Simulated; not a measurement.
A 5-atom cell of CsGeBr3 (Pm-3m) from a materials database at its r2SCAN geometry, run in a PAW code at 4 levels of theory. No magnetic order and no zero-point or thermal motion.

The LDA input:
```yaml
crystal:
  lattice:
    - [5.5569270688, 0.0, 0.0]
    - [0.0, 5.5569270688, 0.0]
    - [0.0, 0.0, 5.5569270688]
  atoms:
    - { symbol: Cs, position: [0.0, 0.0, 0.0] }
    - { symbol: Ge, position: [0.5, 0.5, 0.5] }
    - { symbol: Br, position: [0.5, 0.5, 0.0] }
    - { symbol: Br, position: [0.5, 0.0, 0.5] }
    - { symbol: Br, position: [0.0, 0.5, 0.5] }
kpoints:
  mp_grid: { grid: [6, 6, 6] }
  band_path:
    path: [[0.0, 0.0, 0.0], [0.0, 0.5, 0.0], [0.5, 0.5, 0.0], [0.5, 0.5, 0.5]]
    npoints: 1
hamiltonian:
  xc: lda
scf:
  occupations: { method: fixed }
  n_extra_bands: 5
output:
  forces: true
  stress: true
  eigenvalues: true
```

Main results, then, where recorded, the levels near the gap in eV from the Fermi energy (columns number the bands from 0), one row a point of the path (Γ, X, M, R):
```
Crystal: 5 atoms, lattice volume = 171.595 Å³
Symmetry: 48 space group operations
Space group: Pm-3m (ITA 221)
```
```
Basis set: ecut = 420 eV, 3407 PW (Γ)
Bands: 27, of which v1, the nominal top of the filled ones, is band 22 counted from 1 (21 counted from 0)
k-points: 20 of 216
Free energy (F): -17807.639995 eV
Fermi energy:    4.195461 eV
--- Stress (GPa, compression-positive) ---
       -2.356547       0.000000       0.000000
        0.000000      -2.356547       0.000000
        0.000000       0.000000      -2.356547
  P = ⅓ Tr σ = -2.3565 GPa (-23.565 kbar)
```
```tsv
band_19	band_20	band_21	band_22	band_23	band_24
-2.130	-2.130	-2.130	2.874	3.700	3.700
-2.344	-2.344	-1.666	1.547	4.535	4.934
-2.678	-1.742	-0.827	1.136	1.136	4.583
-1.723	-1.723	0.000	0.594	0.594	0.594
```

LDA gives a direct gap of 0.59 eV at R.

Question: Another run on the same cell gave
```
Basis set: ecut = 420 eV, 3407 PW (Γ)
Bands: 54, of which v1, the nominal top of the filled ones, is band 44 counted from 1 (43 counted from 0)
k-points: 20 of 216
Free energy (F): -18326.319402 eV
Fermi energy:    4.847621 eV
--- Stress (GPa, compression-positive) ---
        0.691471       0.000000       0.000000
        0.000000       0.691471       0.000000
        0.000000       0.000000       0.691471
  P = ⅓ Tr σ = 0.6915 GPa (6.915 kbar)
```
```tsv
band_38	band_39	band_40	band_41	band_42	band_43	band_44	band_45	band_46	band_47	band_48	band_49
-2.580	-2.580	-2.322	-2.322	-2.322	-2.322	2.908	2.908	3.612	3.612	3.612	3.612
-2.775	-2.775	-2.574	-2.574	-1.947	-1.947	1.301	1.301	4.469	4.469	4.682	4.682
-2.910	-2.910	-2.117	-2.117	-1.082	-1.082	0.809	0.809	0.982	0.982	4.347	4.347
-1.995	-1.995	-1.995	-1.995	-0.236	-0.236	0.236	0.236	0.442	0.442	0.442	0.442
```
Which level of theory gave it?

Answer: It is PBE+SOC, with spin-orbit coupling since the bands come doubled, on 6×6×6; the blocks that differ from the first input, but for the band path:
```yaml
hamiltonian:
  xc: pbe
scf:
  occupations: { method: fermi_dirac, width: 0.02 }
  n_extra_bands: 10
magnetization:
  noncollinear: true
  spin_orbit: true
```
The PBE+SOC gap is direct at R: 0.47 eV. At this geometry PBE+SOC finds +0.69 GPa, compression counted positive: its own equilibrium volume is larger.

Question: Another run on the same cell gave
```
Basis set: ecut = 420 eV, 3407 PW (Γ)
Bands: 27, of which v1, the nominal top of the filled ones, is band 22 counted from 1 (21 counted from 0)
k-points: 10 of 64
hybrid outer 1: dexx = +1.142e-2 eV, tail = 5.89e-5 eV
hybrid outer 2: dexx = +6.765e-7 eV, tail = 3.89e-8 eV, Δε = 2.49e-3 eV
Free energy (F): -18332.237752 eV
Fermi energy:    4.286983 eV
--- Stress (GPa, compression-positive) ---
        0.348674       0.000000       0.000000
        0.000000       0.348674       0.000000
        0.000000       0.000000       0.348674
  P = ⅓ Tr σ = 0.3487 GPa (3.487 kbar)
```
```tsv
band_19	band_20	band_21	band_22	band_23	band_24
-2.756	-2.756	-2.756	3.805	4.495	4.495
-2.983	-2.983	-1.988	2.076	5.431	5.803
-3.238	-2.373	-0.978	1.639	1.639	5.399
-2.355	-2.355	0.000	1.098	1.098	1.098
```
Which level of theory gave it?

Answer: It is HSE06, judged by the exchange loop and the size of the gap (a near hybrid could fit too), on 4×4×4; the blocks that differ from the first input, but for the band path:
```yaml
kpoints:
  mp_grid: { grid: [4, 4, 4] }
hamiltonian:
  xc: hse06
```
With HSE06 the gap is 1.10 eV and direct, at R. The mean stress, +0.3 GPa, is small, and the program warns that its thresholds are loose for a hybrid's stress.

Question: Another run on the same cell gave
```
Basis set: ecut = 420 eV, 3407 PW (Γ)
Bands: 27, of which v1, the nominal top of the filled ones, is band 22 counted from 1 (21 counted from 0)
k-points: 10 of 64
hybrid outer 1: dexx = +2.783e-3 eV, tail = 6.57e-6 eV
hybrid outer 2: dexx = +4.996e-8 eV, tail = 2.58e-8 eV, Δε = 6.24e-4 eV
Free energy (F): -18326.231056 eV
Fermi energy:    4.265691 eV
--- Stress (GPa, compression-positive) ---
        0.578728       0.000000       0.000000
        0.000000       0.578728       0.000000
        0.000000       0.000000       0.578728
  P = ⅓ Tr σ = 0.5787 GPa (5.787 kbar)
```
```tsv
band_19	band_20	band_21	band_22	band_23	band_24
-2.553	-2.553	-2.553	3.845	4.555	4.555
-2.773	-2.773	-1.887	2.157	5.463	5.777
-3.047	-2.168	-0.934	1.729	1.729	5.396
-2.149	-2.149	0.000	1.189	1.189	1.189
```
Which level of theory gave it?

Answer: It is DDH-PBE0, judged by the exchange loop and the size of the gap (a near hybrid could fit too), on 4×4×4; the blocks that differ from the first input, but for the band path:
```yaml
crystal:
  # lattice and atoms as above
  host: atoms
kpoints:
  mp_grid: { grid: [4, 4, 4] }
hamiltonian:
  xc:
    exchange: pbe
    correlation: pbe
    exx: { coeff: inverse_dielectric }
```
DDH-PBE0 gives a direct gap of 1.19 eV at R. The mean pressure is +0.6 GPa (compression positive), so DDH-PBE0 would enlarge the cell's volume. (The program warns that its thresholds are loose for a hybrid's stress.)

Small level splittings and stresses of the hybrids carry the error of their coarser meshes.

Totals of different functionals, or with and without spin-orbit coupling, can't be compared.

Only the levels marked +SOC include spin-orbit coupling.

Time and hardware: 8 timed runs behind this (inputs of 5 atoms) needed 2.4 to 79 s of wall time each (median 13 s), on 4 threads of Arm Neoverse V1. Among them: LDA single point, 2.4 s; PBE band structure, 4.1 s; PBE relaxation, 4.2 s; r2SCAN relaxation, 9.4 s; HSE06 single point, 63 s. Launch command: `dft run input.yaml --threads 4 --pin off --max-ram 5529MiB --backend cpu --events-out ev --progress --plain --runs-dir out`. Each time covers all that its run computed. The machines were shared, and the program was a development build.
